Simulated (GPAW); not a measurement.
# LuBi2ClO4 (P4/mmm) in GPAW: notebook

Aim: see how the results for LuBi2ClO4 move with the level of theory and the settings. Levels: LDA, PBE, r2SCAN. Tasks: equation of state, band structure.

Program: GPAW 26.7.0. These are calculated values, not measurements. Logs are shortened: lines on timing, memory, paths and dates and some standing lists are left out, and cuts for length are marked. The log counts tension as positive stress, the text compression.

## 1. Starting point

The structure is tetragonal, space group P4/mmm (No. 123). The conventional cell has a = 3.823 Å, b = 3.823 Å, c = 8.856 Å, α = 90.00°, β = 90.00°, γ = 90.00°. Bi (site symmetry 4mm) has 4 O at 2.23 Å as nearest neighbours. Lu (site symmetry 4/mmm) is surrounded by 8 O at 2.34 Å. Cl (site symmetry 4/mmm) is surrounded by 8 Bi at 3.33 Å and 8 O at 3.63 Å and 4 Cl at 3.82 Å. O (site symmetry 2mm) has 2 Bi at 2.23 Å and 2 Lu at 2.34 Å as nearest neighbours.

## 2. Equation of state, LDA

run.py reads:

```python
from ase import Atoms
from ase.eos import EquationOfState
from ase.io import Trajectory
from ase.units import GPa
from gpaw import GPAW, PW

atoms = Atoms(['Bi', 'Bi', 'Lu', 'Cl', 'O', 'O', 'O', 'O'],
              cell=[[3.8232, 0.0, 0.0],
                    [0.0, 3.8232, 0.0],
                    [0.0, 0.0, 8.856]],
              scaled_positions=[[0.5, 0.5, 0.2807],
                                [0.5, 0.5, 0.7193],
                                [0.0, 0.0, 0.0],
                                [0.0, 0.0, 0.5],
                                [0.0, 0.5, 0.152],
                                [0.5, 0.0, 0.152],
                                [0.0, 0.5, 0.848],
                                [0.5, 0.0, 0.848]],
              pbc=True)

traj = Trajectory('eos.traj', 'w')
volumes, energies = [], []
for x in [0.94, 0.96, 0.98, 1.0, 1.02, 1.04, 1.06]:
    a = atoms.copy()
    a.set_cell(atoms.cell * x**(1 / 3), scale_atoms=True)
    calc = GPAW(mode=PW(800),
                xc='LDA',
                kpts={'size': (5, 5, 2), 'gamma': True},
                occupations={'name': 'fermi-dirac', 'width': 0.05},
                nbands=70,
                convergence={'density': 1e-05, 'energy': 1e-05},
                maxiter=150,
                txt=f'eos-{x:.2f}.txt')
    a.calc = calc
    energies.append(a.get_potential_energy(force_consistent=True))
    volumes.append(a.get_volume())
    p = -a.get_stress()[:3].mean() / GPa
    calc.write(f'eos-{x:.2f}.gpw')
    traj.write(a)
    print(f'{x:.2f} {volumes[-1]:10.4f} A^3 {energies[-1]:14.6f} eV {p:9.3f} GPa', flush=True)

v0, e0, B = EquationOfState(volumes, energies, eos='birchmurnaghan').fit()
print(f'V0 = {v0:.4f} A^3, E0 = {e0:.6f} eV, B0 = {B / GPa:.2f} GPa')
```

Potentials or basis: the program's PAW data sets (release 1.2.1) made for this functional, pw.

Command:

```sh
$ OMP_NUM_THREADS=1 python run.py
```

Log:

```text
__  _  _
 | _ |_)|_||  |
 |__||  | ||/\| - 26.7.0

Input parameters:
  mode=PW(ecut=800.0),
  convergence={'density': 1e-05, 'energy': 1e-05},
  kpts=MonkhorstPack(size=(5, 5, 2), gamma=True),
  maxiter=150,
  nbands=70,
  occupations=Occupations(name='fermi-dirac', width=0.05),
  xc=XC(name='LDA')

Diagonalizing LCAO Hamiltonian
Converting LCAO to pw mode
   .--------.
  /|        |
 * |        |
 |O|        |
 | | OBi    |
 | |        |
 | |        |
 Cl|        |
 | |        |
 | |  Bi    |
 |O|        |
 | .-O------.
 |/        /
 Lu-------*

Atoms  # Å, Bohr magnetons
|   | symbol |        x |        y |        z |    initial magnetic moments |
|---|--------|----------|----------|----------|-----------------------------|
| 0 |     Bi | 1.872577 | 1.872577 | 2.435133 | ( 0.0000,  0.0000,  0.0000) |
| 1 |     Bi | 1.872577 | 1.872577 | 6.240082 | ( 0.0000,  0.0000,  0.0000) |
| 2 |     Lu | 0.000000 | 0.000000 | 0.000000 | ( 0.0000,  0.0000,  0.0000) |
| 3 |     Cl | 0.000000 | 0.000000 | 4.337607 | ( 0.0000,  0.0000,  0.0000) |
| 4 |      O | 0.000000 | 1.872577 | 1.318633 | ( 0.0000,  0.0000,  0.0000) |
| 5 |      O | 1.872577 | 0.000000 | 1.318633 | ( 0.0000,  0.0000,  0.0000) |
| 6 |      O | 0.000000 | 1.872577 | 7.356582 | ( 0.0000,  0.0000,  0.0000) |
| 7 |      O | 1.872577 | 0.000000 | 7.356582 | ( 0.0000,  0.0000,  0.0000) |

Unit cell  # Å
| periodic |        x |        y |        z |  lengths |    angles |
|----------|----------|----------|----------|----------|-----------|
|      yes | 3.745154 | 0.000000 | 0.000000 | 3.745154 | 90.000000 |
|      yes | 0.000000 | 3.745154 | 0.000000 | 3.745154 | 90.000000 |
|      yes | 0.000000 | 0.000000 | 8.675215 | 8.675215 | 90.000000 |

Number of symmetries: 16
Symmetry operations  # r_c * U_cc + t_c -> r_c
|    | kind |            matrix            |
|----|------|------------------------------|
|  0 |  E   |  1, 0, 0,  0, 1, 0,  0, 0, 1 |
|  1 |  σ   |  1, 0, 0,  0, 1, 0,  0, 0,-1 |
|  2 |  σ   |  1, 0, 0,  0,-1, 0,  0, 0, 1 |
|  3 |  C2  |  1, 0, 0,  0,-1, 0,  0, 0,-1 |
|  4 |  σ   |  0, 1, 0,  1, 0, 0,  0, 0, 1 |
|  5 |  C2  |  0, 1, 0,  1, 0, 0,  0, 0,-1 |
|  6 |  C4  |  0, 1, 0, -1, 0, 0,  0, 0, 1 |
|  7 |  S4  |  0, 1, 0, -1, 0, 0,  0, 0,-1 |
|  8 |  C4  |  0,-1, 0,  1, 0, 0,  0, 0, 1 |
|  9 |  S4  |  0,-1, 0,  1, 0, 0,  0, 0,-1 |
| 10 |  σ   |  0,-1, 0, -1, 0, 0,  0, 0, 1 |
| 11 |  C2  |  0,-1, 0, -1, 0, 0,  0, 0,-1 |
| 12 |  σ   | -1, 0, 0,  0, 1, 0,  0, 0, 1 |
| 13 |  C2  | -1, 0, 0,  0, 1, 0,  0, 0,-1 |
| 14 |  C2  | -1, 0, 0,  0,-1, 0,  0, 0, 1 |
| 15 |  i   | -1, 0, 0,  0,-1, 0,  0, 0,-1 |

BZ-sampling:
  Number of BZ points: 50
  Number of IBZ points: 12

  Monkhorst-Pack size: [5, 5, 2]
  Monkhorst-Pack shift: [0.0, 0.0, 0.25]

K-points  # in reciprocal-cell coordinates
|     |                                coordinates |     weight |
|-----|--------------------------------------------|------------|
|   0 | (  0.00000000,   0.00000000,   0.00000000) | 0.02000000 |
|   1 | (  0.00000000,   0.00000000,   0.50000000) | 0.02000000 |
|   2 | (  0.20000000,   0.00000000,   0.00000000) | 0.08000000 |
|   3 | (  0.20000000,   0.00000000,   0.50000000) | 0.08000000 |
|   4 | (  0.20000000,   0.20000000,   0.00000000) | 0.08000000 |
|   5 | (  0.20000000,   0.20000000,   0.50000000) | 0.08000000 |
|   6 | (  0.40000000,   0.00000000,   0.00000000) | 0.08000000 |
|   7 | (  0.40000000,   0.00000000,   0.50000000) | 0.08000000 |
|   8 | (  0.40000000,   0.20000000,   0.00000000) | 0.16000000 |
|   9 | (  0.40000000,   0.20000000,   0.50000000) | 0.16000000 |
| ... |                                            |            |
|  11 | (  0.40000000,   0.40000000,   0.50000000) | 0.08000000 |

Plane wave coefficients: 6281
Cutoff: 800.0 eV

Spin-components: 1 (collinear spins)
Bands:           70
Projectors:      45
Spin-degeneracy: 2
Datatype:        complex128

Parallelization:
  kpt:    1
  domain: 1
  band:   1

Density:
  Valence electrons: 86.0
  Components: 1
  Grid points: [25 25 60]
  Charge: 0.0  # |e|

Potential:
  Grid points: [25 25 60]

species:
  Bi:
    name:    Bismuth
    Z:       83.0
    valence: 15
    core:    68
    charge:  0.0  # [|e|]
    compensation charges:
      type: gauss
      rc: 0.38  # [Å]
      lmax: 2
    cutoffs:
      filter: 2.23  # [Å]
      core: 2.33  # [Å]
    projectors
    | kind |    occ | energy [eV] | rcut [Å] |
    |------|--------|-------------|----------|
    |   6s |  2.000 |     -14.665 |    1.286 |
    |   6p |  3.000 |      -4.777 |    1.275 |
    |   5d | 10.000 |     -27.225 |    1.349 |
    |    s |        |      12.546 |    1.286 |
    |    p |        |      22.434 |    1.275 |
    |    d |        |      -0.013 |    1.349 |

    Using partial waves for Bi as LCAO basis

  Lu:
    name:    Lutetium
    Z:       71.0
    valence: 25
    core:    46
    charge:  0.0  # [|e|]
    compensation charges:
      type: gauss
      rc: 0.35  # [Å]
      lmax: 2
    cutoffs:
      filter: 1.17  # [Å]
      core: 1.59  # [Å]
    projectors
    | kind |    occ | energy [eV] | rcut [Å] |
    |------|--------|-------------|----------|
    |   5s |  2.000 |     -61.195 |    1.164 |
    |   6s |  2.000 |      -4.801 |    1.164 |
    |   5p |  6.000 |     -31.786 |    1.164 |
    |   6p |  0.000 |      -1.396 |    1.164 |
    |   5d |  1.000 |      -1.916 |    1.164 |
    |   4f | 14.000 |      -9.801 |    1.164 |
    |    d |        |      25.296 |    1.164 |
    |    f |        |      17.411 |    1.164 |

    Using partial waves for Lu as LCAO basis

  Cl:
    name:    Chlorine
    Z:       17.0
    valence: 7
    core:    10
    charge:  0.0  # [|e|]
    compensation charges:
      type: gauss
      rc: 0.25  # [Å]
      lmax: 2
    cutoffs:
      filter: 1.40  # [Å]
      core: 1.49  # [Å]
    projectors
    | kind |    occ | energy [eV] | rcut [Å] |
    |------|--------|-------------|----------|
    |   3s |  2.000 |     -20.688 |    0.794 |
    |   3p |  5.000 |      -8.701 |    0.794 |
    |    s |        |       6.523 |    0.794 |
    |    p |        |      18.511 |    0.794 |
    |    d |        |       0.000 |    0.794 |

    Using partial waves for Cl as LCAO basis

  O:
    name:    Oxygen
    Z:       8.0
    valence: 6
    core:    2
    charge:  0.0  # [|e|]
    compensation charges:
      type: gauss
      rc: 0.21  # [Å]
      lmax: 2
    cutoffs:
      filter: 1.17  # [Å]
      core: 0.83  # [Å]
    projectors
    | kind |    occ | energy [eV] | rcut [Å] |
    |------|--------|-------------|----------|
    |   2s |  2.000 |     -23.752 |    0.688 |
    |   2p |  4.000 |      -9.195 |    0.598 |
    |    s |        |       3.459 |    0.688 |
    |    p |        |      18.016 |    0.598 |
    |    d |        |       0.000 |    0.619 |

    Using partial waves for O as LCAO basis

Reference energy: -1585754.616331  # eV

eigensolver:
  PPCG
  Converge bands: occupied
  niter=2

density mixing:
  MSR1-Mixer
  Pratt-step length: 0.05
  Maximum mixing coefficient: 0.75
  Old densities: 10
  SVD Regularization: 0.005
  Good broyden scale: 1.0
  Trust region scale: 1.0
  Backstep threshold: 4.0
  History deletion threshold: 6.0
  Fourier metric: weight=20.0, sigma=0.015

occupation numbers:
  Fermi-Dirac:
    width: 0.0500  # eV

poisson solver:
  ecut: 6400.0  # eV

xc functional:
  name: None

convergence criteria:
- Maximum integral of absolute [dens]ity change: 1e-05 electrons / valence electron
- Maximum [total energy] change in last 3 cyles: 1e-05 eV / valence electron
- Maximum integral of absolute [eigenst]ate change: 4e-08 eV^2 / valence electron
maximum number of iterations: 150

SCF iterations
|iter     | |      energy | eigst |  dens |
|---------|-|-------------|-------|-------|
|iter:   1| |  -66.695396 | +0.26 |       |
|iter:   2| |  -64.172991 | -1.22 | -1.02 |
|iter:   3| |  -58.532947 | -0.46 | -1.08 |
|iter:   4| |  -58.408835 | -2.13 | -1.60 |
|iter:   5| |  -58.342514 | -2.59 | -1.81 |
|iter:   6| |  -58.329503 | -3.01 | -2.16 |
|iter:   7| |  -58.329574 | -4.44 | -2.95 |
|iter:   8| |  -58.329676c| -5.24 | -3.35 |
|iter:   9| |  -58.329698c| -5.98 | -3.91 |
|iter:  10| |  -58.329700c| -7.01 | -4.61 |
|iter:  11| |  -58.329700c| -7.79c| -5.13c|

Converged in 11 steps
Energy contributions relative to reference atoms: (reference = -1585754.616331)

Energy contributions:
  Kinetic:         111.319015
  Coulomb:        -103.557775
  Zero:             -2.807160
  External:          0.000000
  Xc:              -63.283780
  Entropy:          -0.000000
  Spinorbit:         0.000000
  ----------------------------
  Free energy:     -58.329700
  Extrapolated:    -58.329700

dipole moment: (-52.125276, -52.125276, -39.683379)  # |e|*Ang

Fermi level: 7.398
Eigenvalues  # (at kpt = [0.000, 0.000, 0.000])
| band index |      eig [eV] | occ [0-2] |
|------------|---------------|-----------|
|          0 |       -46.744 |     2.000 |
|        ... |               |           |
|         35 |         4.853 |     2.000 |
|         36 |         4.853 |     2.000 |
|         37 |         5.171 |     2.000 |
|         38 |         5.171 |     2.000 |
|         39 |         5.964 |     2.000 |
|         40 |         5.964 |     2.000 |
[... 8 lines left out ...]
|         49 |        13.109 |     0.000 |
|         50 |        13.168 |     0.000 |
|        ... |               |           |
|         69 |        23.555 |     0.000 |

Gap: 1.425 eV
Transition (v -> c):
  (s=0, k=7, n=42, [0.40, 0.00, 0.50]) -> (s=0, k=0, n=43, [0.00, 0.00, 0.00])
Direct/indirect transitions are different
Direct gap: 1.554 eV
Transition at: (s=0, k=0, n=42, [0.00, 0.00, 0.00])

Stress tensor  # eV/Ang^3
|         x |         y |         z |
|-----------|-----------|-----------|
| -0.020740 |  0.000000 |  0.000000 |
|  0.000000 | -0.020740 |  0.000000 |
|  0.000000 |  0.000000 | -0.014141 |

# Writing to eos-0.94.gpw (mode='')
```

Run time: 12 min. Hardware: 1 thread of Arm Neoverse V2, shared host; peak memory 0.94 GiB.

Results:

```yaml
Equilibrium_volume: 15.54 Å³/atom
Bulk_modulus_at_fixed_shape_and_positions: 137 GPa
Pressure_derivative_of_the_bulk_modulus: 4.4
```

Energy against volume, from the lowest point:
```csv
volume (Å³/atom),energy (meV/atom)
15.210,3.16
15.534,0.00
15.857,2.65
16.181,10.49
16.504,22.94
16.828,39.54
17.152,59.83
```

Caveat: one-centre terms of the f shell are cut off; the cell was scaled at fixed shape and fractional positions, which overstates the stiffness of a crystal with free parameters, most of all of layers and chains; spin-orbit coupling is left out, which moves the levels of the heavy elements.

(Continued in part 2 of 2.)
